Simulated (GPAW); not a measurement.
## MnRh in GPAW: convergence with plane-wave cutoff (eV)

The system is MnRh.

```
Rh Mn
1.0
     3.04400    0.00000    0.00000
     0.00000    3.04400    0.00000
     0.00000    0.00000    3.04400
Rh Mn
1 1
Direct
  0.50000 0.50000 0.50000
  0.00000 0.00000 0.00000
```

* Program: GPAW 26.7.0
* Task: convergence study
* Functional: RPBE
* Potentials or basis: the program's PAW data sets (release 1.2.1) made for this functional
* Cutoff: 200 eV
* Basis: pw
* k mesh: 7 × 7 × 7
* Occupations: fermi-dirac, width 0.05 eV
* Spin: collinear spin, ferromagnetic start
* Starting moments: [0.6, 4.0] μB

These are the settings of the first run; the series varies plane-wave cutoff (eV), with any setting tied to it.

Hardware: 1 thread of Arm Neoverse N1, with other jobs on the host.

| plane-wave cutoff (eV) | energy less the tightest run, at zero smearing (meV/atom) | pressure (GPa) | largest site moment (μB) | SCF cycles | CPU time (s) | peak memory (GiB) |
| --- | --- | --- | --- | --- | --- | --- |
| 200 | 683.27 | -19.17 | 3.46 | 13 | 16 | 0.12 |
| 250 | 331.73 | -2.28 | 3.44 | 12 | 17 | 0.13 |
| 300 | 174.32 | -1.44 | 3.44 | 12 | 21 | 0.13 |
| 350 | 74.88 | 0.45 | 3.45 | 13 | 23 | 0.14 |
| 400 | 25.11 | 2.51 | 3.45 | 13 | 26 | 0.14 |
| 500 | 1.75 | 4.15 | 3.45 | 13 | 29 | 0.15 |
| 600 | 0.26 | 4.31 | 3.45 | 13 | 46 | 0.16 |
| 800 | 0.09 | 4.32 | 3.45 | 13 | 47 | 0.18 |
| 1000 | 0.00 | 4.31 | 3.45 | 13 | 85 | 0.21 |

Against the tightest run, the energy stays within 1 meV/atom from 600 on; the pressure stays within 0.1 GPa from 600 on; the largest site moment stays within 0.02 μB from 200 on. The tightest run that finished is the yardstick and may itself not be fully converged.
